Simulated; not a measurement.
A plane-wave DFT run (scalar-relativistic PAW potentials unless the input names others): input and command.

```yaml
crystal:
  lattice:
    - [0.0, 2.8726922659, 2.9014191886]
    - [2.8726922659, 0.0, 2.9014191886]
    - [2.8726922659, 2.8726922659, 0.0]
  atoms:
    - { symbol: Ga, position: [0.0, 0.0, 0.0] }
    - { symbol: As, position: [0.75, 0.75, 0.75] }
basis:
  ecutwfc: 420
kpoints:
  mp_grid: { grid: [10, 10, 10] }
hamiltonian:
  xc: pbe
scf:
  occupations: { method: fermi_dirac, width: 0.3 }
  n_extra_bands: 0
  max_iter: 100
output:
  forces: true
  eigenvalues: true
  stress: true
```

```bash
dft run input.yaml --threads 1 --pin off --max-ram 2560MiB --backend cpu --events-out ev --progress --plain --runs-dir out
```

Q: What is wrong with this input?

A: The program refuses it, because of too few bands (scf.n_extra_bands: not typed → 0). Also changed, but not at fault: scf.occupations: {"method": "gaussian", "width": 0.03} → {"method": "fermi_dirac", "width": 0.3}. With the sound run's settings it is accepted.

Abridged log:
```
Error: inconsistent input (scf.n_extra_bands, scf.occupations.method): n_bands = 14 leaves no empty band above the 14 bands per channel that the deck's 28 electrons occupy, and the occupations search for the Fermi level (a smearing at a finite width, or tetrahedra): a level found among occupied bands alone can fill a metal as an insulator; raise scf.n_extra_bands until at least 15 bands are solved (omitted, it auto-derives to 19) (see scf.n_extra_bands in the input reference)
```